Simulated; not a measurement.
**TlBiSe2 under changes of volume**

One of the cells (30.115 Å³/atom); the others are scaled copies at fixed shape and fractional positions:

```
CELL_PARAMETERS angstrom
2.14116 1.23620 7.58498
-2.14116 1.23620 7.58498
0.00000 -2.47240 7.58498
ATOMIC_POSITIONS crystal
Bi 0.00000 0.00000 0.00000
Tl 0.50000 0.50000 0.50000
Se 0.26120 0.26120 0.26120
Se 0.73880 0.73880 0.73880
```

The cell comes from a database or a generator and needn't be the stable form of this composition.

```yaml
Program: an electronic-structure code
Functional: LDA
Potentials_or_basis: all-electron LAPW, scalar-relativistic
Cutoff: 186 eV (chosen from the basis error)
Basis_error_allowed: 0.002 eV/atom
k_mesh: 7 × 7 × 7
Occupations: fermi-dirac, width 0.05 eV
Spin: no spin polarisation
```

```tsv
volume (Å³/atom)	energy over the lowest point (meV/atom)	pressure (GPa)	largest force (eV/Å)
28.308	0.00	-0.1	0.335
28.911	2.57	-1.2	0.226
29.513	9.04	-2.2	0.125
30.115	?	?	?
30.717	32.02	-3.8	0.057
31.320	47.78	-4.5	0.137
31.922	65.94	-5.1	0.212
```

What does the run at 30.115 Å³/atom give?

Energy over the lowest point 18.99 meV/atom; pressure -3.1 GPa; largest force 0.031 eV/Å.

Worked out: A Birch-Murnaghan fit of order 3 (a polynomial in V^(-2/3)) to the other rows has its minimum at 28.25 Å³/atom, just outside them, with B0 = V·E''(V) = 56 GPa and B' = 4.7 at fixed shape and positions, which overstates the stiffness. It gives 18.99 meV/atom at 30.115 Å³/atom, against the run's 18.99, and -dE/dV = -3.1 GPa, against -3.1.

Energies are extrapolated to zero smearing.

Run times: 7 timed runs behind this (LDA single point; inputs of 4 atoms) took 31 to 34 s of wall time each (median 32 s), on 2 threads of Arm Neoverse V1. Launch command: `dft run input.yaml --threads 2 --pin off --max-ram 6144MiB --backend cpu --events-out ev --progress --plain --runs-dir out`. The hosts were shared, and the program was a development build.
